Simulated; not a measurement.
The system is EuFe2As2.

```xyz
5
Lattice="0.0000 2.7773 6.0295 2.7492 0.0000 6.0295 2.7492 2.7773 0.0000" Properties=species:S:1:pos:R:3 pbc="T T T"
Eu    0.0000    0.0000    0.0000
As    2.7492    2.7773    7.6792
As    2.7492    2.7773    4.3798
Fe    1.3746    1.3886    3.0147
Fe    4.1237    4.1659    9.0442
```

```yaml
Program: an electronic-structure code
Task: relaxation of cell and atoms
Functional: PBEsol
Dispersion: D3(BJ)
Potentials_or_basis: built-in PAW
Cutoff: "420 eV (not typed: the program's choice for these potentials)"
k_mesh: 7 × 7 × 7
Occupations: fermi-dirac, width 0.05 eV
Spin: collinear spin, ferromagnetic start
Starting_moments: "[7.0, 0.0, 0.0, 3.0, 3.0] μB"
```

At the start: volume 18.41 Å³/atom.

Task: Where does the relaxation end?

Result: It ends after 9 steps and the volume is 15.33 Å³/atom (-16.7 %); space group I4/mmm (No. 139, to 0.05 Å); moment 6.73 μB per cell.

The path:
```csv
step,energy change (eV),largest force (eV/Å),volume (Å³)
1,0.0000,1.0337,92.07
2,-0.5853,0.8872,81.11
3,-0.7151,0.1560,77.81
4,-0.8235,0.5430,76.52
5,-0.8671,0.4529,75.51
6,-0.8883,0.1759,76.53
7,-0.8901,0.0093,76.73
8,-0.8901,0.0000,76.66
9,-0.8859,0.0000,76.66
```

Final structure:
```cif
data_structure
_symmetry_space_group_name_H-M 'P 1'
_symmetry_Int_Tables_number 1
_cell_length_a 5.7505
_cell_length_b 5.7505
_cell_length_c 3.8973
_cell_angle_alpha 70.192
_cell_angle_beta 70.192
_cell_angle_gamma 39.616
_cell_volume 76.66
loop_
_atom_site_label
_atom_site_type_symbol
_atom_site_fract_x
_atom_site_fract_y
_atom_site_fract_z
_atom_site_occupancy
Eu1 Eu 0.00000 0.00000 0.00000 1
As1 As 0.63509 0.63509 0.36491 1
As2 As 0.36491 0.36491 0.63509 1
Fe1 Fe 0.25000 0.25000 0.25000 1
Fe2 Fe 0.75000 0.75000 0.75000 1
```

Caveat: the volume moved by over 15 %; the plane-wave basis is chosen anew once the cell has moved, so the energies of steps on either side of that aren't comparable; without U or exact exchange the f levels are misplaced, which can shift volumes; only a ferromagnetic start was run, and an antiferromagnetic order may lie lower in energy; pairwise dispersion overbinds metals, which lowers pressure and volume; the PAW data sets come from PBE, with cores solved anew for the run's functional, which leaves a small shift of forces and pressure.

The PBEsol+D3(BJ) cell relaxation behind this (5 atoms in its input) took 4.4 min on 2 threads of Intel Xeon Platinum 8124M (Skylake/Cascade Lake), with a peak memory of 1 GiB. Launch command: `dft run input.yaml --threads 2 --pin off --max-ram 5632MiB --backend cpu --events-out ev --progress --plain --runs-dir out`. The host was shared, so the time is rough. The program was a development build.
